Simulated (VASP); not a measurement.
Write the native input for VASP 6.6.1 that does the following.

```yaml
Task: relaxation of cell and atoms
Functional: LDA
Potentials_or_basis: VASP PAW LDA potentials, release 64 (Li_sv, Ta_pv, O)
Cutoff: 600 eV
k_mesh: 6 × 6 × 6
Occupations: gaussian, width 0.03 eV
Spin: no spin polarisation
Further_INCAR_settings: ALGO = Normal; EDIFF = 1e-06; IBRION = 2; EDIFFG = -0.01; NSW = 90; ISIF = 3
```

The structure of LiTaO3 lies in POSCAR:

```
LiTaO3
1.0
    2.5770000000      1.4878316437      4.5943333333
   -2.5770000000      1.4878316437      4.5943333333
    0.0000000000     -2.9756632874      4.5943333333
Li Ta O
2 2 6
Direct
    0.2808000000      0.2808000000      0.2808000000
    0.7808000000      0.7808000000      0.7808000000
    0.0009000000      0.0009000000      0.0009000000
    0.5009000000      0.5009000000      0.5009000000
    0.1192700000      0.3637000000      0.7264300000
    0.7264300000      0.1192700000      0.3637000000
    0.3637000000      0.7264300000      0.1192700000
    0.2264300000      0.8637000000      0.6192700000
    0.8637000000      0.6192700000      0.2264300000
    0.6192700000      0.2264300000      0.8637000000
```

These files were run (other wordings do the same):

INCAR

```
SYSTEM = LiTaO3
PREC = Accurate
ENCUT = 600
EDIFF = 1E-6
ISMEAR = 0
SIGMA = 0.03
LREAL = .FALSE.
LASPH = .TRUE.
NELM = 80
ALGO = Normal
ISIF = 3
LWAVE = .FALSE.
LCHARG = .FALSE.
GGA = CA
IBRION = 2
NSW = 90
EDIFFG = -0.01
KPAR = 4
```

KPOINTS

```
regular mesh
0
G
  6 6 6
  0 0 0
```

Potentials or basis: VASP PAW LDA potentials, release 64 (Li_sv, Ta_pv, O).

Run with:

```bash
$ cat potpaw_LDA.64/Li_sv/POTCAR potpaw_LDA.64/Ta_pv/POTCAR potpaw_LDA.64/O/POTCAR > POTCAR
$ mpirun -np 4 vasp_std > vasp.out
```

Results of the run:

| Quantity | Value |
| --- | --- |
| Relaxed volume | 10.16 Å³/atom |
| Relaxed cell | a = 5.417 Å, b = 5.417 Å, c = 5.417 Å, α = 55.87°, β = 55.87°, γ = 55.87° |
| Space group after relaxing (to 0.05 Å) | R3c (No. 161) |
| Energy gained by relaxing | 7.2 meV/atom |
| Ionic steps | 21 |
| Pressure after relaxing | 0.0 GPa |
| Largest force after relaxing | 0.009 eV/Å |
| Band gap on the k mesh | 3.75 eV, indirect (least direct gap 3.78 eV) |

Caveat: the cutoff is under 1.25 times the usual one of these potentials, so pressure, stress and relaxed cells hold a basis-set (Pulay) error; spin-orbit coupling is left out, which moves the levels of the heavy elements.

Wall time 7.4 min on 4 MPI ranks on Intel(R) Xeon(R) Platinum 8259CL CPU @ 2.50GHz (Skylake/Cascade Lake), with other jobs on the host, peak memory 0.36 GiB a rank.
